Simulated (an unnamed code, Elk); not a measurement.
Electric field gradients in Si

```yaml
crystal:
  lattice:
    - [3.83132, 0.00000, 0.00000]
    - [-1.91566, 3.31802, 0.00000]
    - [0.00000, 0.00000, 6.33262]
  atoms:
    - { symbol: Si, position: [0.33333, 0.66667, 0.06301] }
    - { symbol: Si, position: [0.66667, 0.33333, 0.56301] }
    - { symbol: Si, position: [0.33333, 0.66667, 0.43699] }
    - { symbol: Si, position: [0.66667, 0.33333, 0.93699] }
```

Atoms are numbered in the order listed.

The cell is the one relaxed in the Materials Project (mp-165), not relaxed further here; entries there can be hypothetical.

Methods: DFT, r2SCAN, all-electron PAW with datasets made for the crystal, scalar-relativistic (unnamed code); DFT, PBE, all-electron APW+lo, Dirac cores, scalar-relativistic bands (Elk 11.2.3 with local patches); DFT, PBE, all-electron APW+lo, Dirac cores, scalar-relativistic bands with second-variational spin-orbit coupling (Elk 11.2.3 with local patches); DFT, r2SCAN, PAW with the unnamed code's default frozen-core files, scalar-relativistic (unnamed code).

For the crystal-made all-electron datasets (AE datasets): a Γ-centred 7×7×4 k mesh, Fermi–Dirac smearing of 0.03 eV, cutoff 180 eV (chosen by the program for this cell), no spin polarisation. Elk uses a Γ-centred 7×7×4 k mesh, Fermi–Dirac smearing of 0.0136 eV, R·Kmax = 8 on the mean sphere radius, lmax = 10; local orbitals for empty d or f shells were added to the species files; no run of a second program bears this one out, and levels, gaps and moments can depend on Elk's basis and start. Elk uses a Γ-centred 7×7×4 k mesh, Fermi–Dirac smearing of 0.0136 eV, R·Kmax = 8 on the mean sphere radius, lmax = 10; local orbitals for empty d or f shells were added to the species files; no run of a second program bears this one out, and levels, gaps and moments can depend on Elk's basis and start; second-variational spin–orbit splittings of p shells run somewhat low. PAW takes a cutoff of 500 eV at this cell (files made with PBE, cores remade for this functional). The unnamed-code runs share mesh, smearing and spin set-up.

Vzz is the principal value of largest size of the traceless field-gradient tensor, in 10²¹ V/m², and η = (Vxx − Vyy)/Vzz with |Vzz| ≥ |Vyy| ≥ |Vxx|.

```csv
site,site symmetry,"Vzz (η), AE datasets r²SCAN","Vzz (η), Elk PBE","Vzz (η), Elk PBE + SOC","Vzz (η), PAW r²SCAN"
Si1,3m.,0.43 (η = 0.00),0.44 (η = 0.00),0.44 (η = 0.00),0.42 (η = 0.00)
```

The Cartesian tensor at Si1 from AE datasets r²SCAN, in 10²¹ V/m²:

```
-0.21  0.00  0.00
 0.00 -0.21  0.00
 0.00  0.00  0.43
```

Wall times with 4 atoms in the input: unnamed code (2 runs), 12 to 51 s each on one thread (processor not recorded). The times give a sense of scale. Some hosts were shared, so the times are rough. The unnamed code was a development build.
